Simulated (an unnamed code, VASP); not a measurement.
**BaO2 in VASP and in the unnamed code**

```
Ba O
1.0
    -1.91901    1.91901    3.44910
     1.91901   -1.91901    3.44910
     1.91901    1.91901   -3.44910
Ba O
1 2
Direct
  0.00000 0.00000 0.00000
  0.39166 0.39166 0.00000
  0.60834 0.60834 0.00000
```

The cell is a database's computed one.

Alike in both runs: task relaxation of cell and atoms; functional PBE; dispersion D3(BJ); k mesh 10 × 10 × 10; occupations gaussian, width 0.02 eV; no spin polarisation.

|  | VASP | unnamed code |
| --- | --- | --- |
| version | VASP 6.6.1 | unnamed code |
| potentials or method | VASP PAW PBE potentials, release 64 (Ba_sv, O) | scalar-relativistic, plane waves, PAW |
| plane-wave cutoff (eV) | 600 | 420 |
| valence electrons in the cell | 22 | 22 |

|  | VASP | unnamed code | unnamed code less VASP |
| --- | --- | --- | --- |
| gap on the k mesh at the Fermi level, each at its own relaxed structure (eV) | 2.24 | 2.30 | +0.066 |
| relaxed volume (Å³/atom) | 16.95 | 16.55 | -0.396 |
| relaxed cell length with the largest relative difference (Å) | 4.391 | 4.356 | -0.0349 |
| energy change over the relaxation (meV/atom) | 0 | -2 | -1.9 |

Caveats: spin-orbit coupling is left out, which moves the levels of the heavy elements. A k mesh can miss the band edges.
